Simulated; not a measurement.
**NaTiO2 under changes of volume**

One of the cells (10.613 Å³/atom); the others are scaled copies at fixed shape and fractional positions:

```
CELL_PARAMETERS angstrom
1.50659 0.86983 5.39905
-1.50659 0.86983 5.39905
0.00000 -1.73966 5.39905
ATOMIC_POSITIONS crystal
Ti 0.50000 0.50000 0.50000
Na 0.00000 0.00000 0.00000
O 0.23620 0.23620 0.23620
O 0.76380 0.76380 0.76380
```

The cell comes from a database or a generator and needn't be the stable form of this composition.

```yaml
Program: an electronic-structure code
Functional: r2SCAN
Potentials_or_basis: built-in PAW
Cutoff: "500 eV (not typed: the program's choice for these potentials)"
k_mesh: 10 × 10 × 10
Occupations: fermi-dirac, width 0.05 eV
Spin: no spin polarisation
```

```csv
volume (Å³/atom),energy over the lowest point (meV/atom),pressure (GPa),largest force (eV/Å)
9.976,13.20,9.3,0.707
10.188,?,?,?
10.401,0.00,1.1,0.259
10.613,0.93,-2.3,0.059
10.825,6.19,-5.4,0.126
11.038,15.35,-8.2,0.298
11.250,28.01,-10.7,0.457
```

**Question.** What does the run at 10.188 Å³/atom give?

**Answer.** Energy over the lowest point 3.91 meV/atom; pressure 5.0 GPa; largest force 0.474 eV/Å.

Worked out: A Birch-Murnaghan fit of order 3 (a polynomial in V^(-2/3)) to the other rows has its minimum at 10.46 Å³/atom with B0 = V·E''(V) = 174 GPa and B' = 4.3 at fixed shape and positions, which overstates the stiffness. It gives 3.92 meV/atom at 10.188 Å³/atom, against the run's 3.91, and -dE/dV = 4.9 GPa, against 5.0.

Energies are extrapolated to zero smearing.

Caveats: an odd number of electrons without spin polarisation forces a metal; a magnetic or distorted state may lie lower; the PAW data sets come from PBE, with cores solved anew for the run's functional, which leaves a small shift of forces and pressure.

Timing: 7 timed runs behind this (r2SCAN single point; inputs of 4 atoms) took 11 to 15 s of wall time each (median 12 s), on one thread of Intel Xeon at 2.3 GHz. Launch command: `dft run input.yaml --threads 1 --pin off --max-ram 3584MiB --backend cpu --events-out ev --progress --plain --runs-dir out`. The hosts were shared, so the times are rough. The program was a development build.
